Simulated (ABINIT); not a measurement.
The system is Sn2Pt.

```
Pt Sn
1.0
     0.00000    3.21250    3.21250
     3.21250    0.00000    3.21250
     3.21250    3.21250    0.00000
Pt Sn
1 2
Direct
  0.00000 0.00000 0.00000
  0.75000 0.75000 0.75000
  0.25000 0.25000 0.25000
```

Base run:

```yaml
Program: ABINIT 10.8.3 (patched build)
Functional: RPBE
Potentials_or_basis: JTH PAW PBE v2.0
Cutoff: 707 eV
k_mesh: 7 × 7 × 7
Occupations: fermi-dirac, width 0.05 eV
Spin: no spin polarisation
```

Its results: band gap on the k mesh none (metal or under the smearing width); pressure 8.3 GPa.

Question: After a change of settings the same cell gave: band gap on the k mesh none (metal or under the smearing width); pressure 0.0 GPa. Which change was it?
A. functional from RPBE to PW91
B. functional from RPBE to SCAN
C. functional from RPBE to BLYP
D. functional from RPBE to AM05

Answer: B.

Caveats: the PAW data sets were made with another functional, which shifts forces and pressure a little.

The runs don't all hold the same shells in valence.

Runs at the PBE level aren't shown here.

Cost: 11 timed runs behind this (inputs of 3 atoms) took 79 s to 3.8 min of wall time each (median 1.9 min), on one thread of Arm Neoverse V1 or Arm Neoverse V2. Among them: BLYP single point, 92 s; SCAN single point, 3.5 min. Launch command: `abinit run.abi > log 2>&1`. This isn't a like-for-like benchmark. The hosts were shared with other jobs.
